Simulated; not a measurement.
Ga2O3 with an O vacancy: Gradients around a point defect

Defect: an O vacancy, cell charge +2, 39 atoms; a supercell of Ga2O3 (corundum type, R-3c) built from a computed structure from the Materials Project (it need not be an observed phase), with the ions relaxed around the defect (PBE).

```cif
data_Ga16O23
_symmetry_space_group_name_H-M 'C2'
_symmetry_Int_Tables_number 5
_cell_length_a 10.6634
_cell_length_b 9.9948
_cell_length_c 7.3076
_cell_angle_alpha 90.000
_cell_angle_beta 95.084
_cell_angle_gamma 90.000
loop_
_atom_site_label
_atom_site_type_symbol
_atom_site_symmetry_multiplicity
_atom_site_Wyckoff_symbol
_atom_site_fract_x
_atom_site_fract_y
_atom_site_fract_z
Ga1 Ga 4 c 0.1409 0.9970 0.5942
Ga2 Ga 4 c 0.3874 0.7403 0.1151
Ga3 Ga 4 c 0.3930 0.2511 0.1067
Ga4 Ga 4 c 0.6432 0.0015 0.6085
Ga9 Ga 4 c 0.8615 0.0014 0.8872
Ga10 Ga 4 c 0.6052 0.2468 0.3950
Ga11 Ga 4 c 0.6065 0.7524 0.3929
Ga12 Ga 4 c 0.3357 0.0084 0.8847
O17 O 4 c 0.2484 0.1515 0.4982
O19 O 2 a 0.5000 0.3989 0.0000
O20 O 4 c 0.5787 0.1715 0.1495
O21 O 4 c 0.8257 0.9226 0.6531
O22 O 4 c 0.3262 0.9255 0.6503
O23 O 4 c 0.5738 0.6835 0.1444
O28 O 2 b 0.5000 0.0982 0.5000
O29 O 4 c 0.7424 0.8494 0.0003
O31 O 2 b 0.5000 0.6026 0.5000
O32 O 4 c 0.3260 0.0744 0.1453
O33 O 4 c 0.5723 0.8302 0.6599
O34 O 4 c 0.5751 0.3242 0.6517
O35 O 4 c 0.8348 0.0674 0.1563
```

One atom of each set is listed; the run and its k-mesh use a cell of 39 atoms with edges of 7.31, 7.31, 7.31 Å.

The vacancy sits at fractional position (0.5000, 0.9016, 0.0000).

Level of theory: DFT, PBE, plane waves and PAW, scalar-relativistic, 420 eV cutoff, Γ-centred 3×3×3 k-points, Fermi–Dirac smearing 0.01 eV, cell charge +2.

V_zz is the principal component of the electric field gradient with the largest magnitude, η = (V_xx − V_yy)/V_zz and C_Q = eQV_zz/h.

Moments used: Q(69Ga) = 171.0 mb; Q(17O) = -25.58 mb.

The last gradient column comes from a run on the pure host: its own cell of 10 atoms at the same lattice, PBE, 7×7×7 k-points, ions relaxed with PBE. Small differences can come from the two k-meshes. Its pressure is 8 GPa.

**Question.** List the sites by distance from the defect with their parameters.

**Answer.** The run is not spin-polarised.

```json
{"site": "Ga12", "atoms alike": "2", "distance (Å)": "2.16", "V_zz (10²¹ V/m²)": "9.04", "η": "0.28", "C_Q (MHz)": "37.4", "V_zz (η) in the pure host": "2.67 (0.00)"}
{"site": "Ga2", "atoms alike": "2", "distance (Å)": "2.22", "V_zz (10²¹ V/m²)": "7.39", "η": "0.13", "C_Q (MHz)": "30.6", "V_zz (η) in the pure host": "2.67 (0.00)"}
{"site": "O23", "atoms alike": "2", "distance (Å)": "2.52", "V_zz (10²¹ V/m²)": "-5.77", "η": "0.37", "C_Q (MHz)": "3.57", "V_zz (η) in the pure host": "-5.24 (0.61)"}
{"site": "O29", "atoms alike": "2", "distance (Å)": "2.64", "V_zz (10²¹ V/m²)": "-6.85", "η": "0.58", "C_Q (MHz)": "4.23", "V_zz (η) in the pure host": "-5.24 (0.61)"}
{"site": "O33", "atoms alike": "2", "distance (Å)": "2.76", "V_zz (10²¹ V/m²)": "-5.60", "η": "0.75", "C_Q (MHz)": "3.46", "V_zz (η) in the pure host": "-5.24 (0.61)"}
{"site": "O32", "atoms alike": "2", "distance (Å)": "2.81", "V_zz (10²¹ V/m²)": "-3.94", "η": "0.50", "C_Q (MHz)": "2.44", "V_zz (η) in the pure host": "-5.24 (0.61)"}
{"site": "O20", "atoms alike": "2", "distance (Å)": "3.00", "V_zz (10²¹ V/m²)": "-5.25", "η": "0.80", "C_Q (MHz)": "3.24", "V_zz (η) in the pure host": "-5.24 (0.61)"}
{"site": "O22", "atoms alike": "2", "distance (Å)": "3.03", "V_zz (10²¹ V/m²)": "-6.16", "η": "0.74", "C_Q (MHz)": "3.81", "V_zz (η) in the pure host": "-5.24 (0.61)"}
{"site": "Ga11", "atoms alike": "2", "distance (Å)": "3.34", "V_zz (10²¹ V/m²)": "4.02", "η": "0.59", "C_Q (MHz)": "16.6", "V_zz (η) in the pure host": "2.67 (0.00)"}
{"site": "Ga1", "atoms alike": "2", "distance (Å)": "4.73", "V_zz (10²¹ V/m²)": "-2.23", "η": "0.80", "C_Q (MHz)": "-9.22", "V_zz (η) in the pure host": "2.67 (0.00)"}
{"site": "O34", "atoms alike": "2", "distance (Å)": "5.03", "V_zz (10²¹ V/m²)": "-5.40", "η": "0.80", "C_Q (MHz)": "3.34", "V_zz (η) in the pure host": "-5.24 (0.61)"}
```

The nearest sites are listed, then the nearest (where missing) and the farthest of each element: 11 of 21 sites, with |V_zz| up to 5.66 on the others.

Against the pure host, among the host's own atoms, the gradient tensor moves most on Ga12 at 2.16 Å, by 9.79 along its most changed direction (V_zz from 2.67 to 9.04, now along another axis); on O34, the farthest listed (5.03 Å), it moves by 0.82. On Ga12 and Ga1 the largest value lies along another axis than in the host, so the two V_zz can't be compared directly.

The defect repeats with the cell of 39 atoms, so it feels its images. O34 lies about as near to a second image as to the first, so V_zz and η there (zeros too) aren't those beside a lone defect. A uniform background compensates the cell's charge. The cell keeps the host's lattice, and with the defect in it the PBE pressure is 11 GPa (in a charged cell this depends on the convention for the mean potential).

The relaxation (6 steps) took 7.7 min of wall time (7.7 min of CPU time) and 1.4 GiB at its peak, on 1 thread of Intel Xeon Platinum 8259CL CPU @ 2.50GHz (Skylake/Cascade Lake) (x86_64; 4 cores open to the job, memory cap 3.0 GiB, no GPU), a shared host with a load of 0.2 a core.
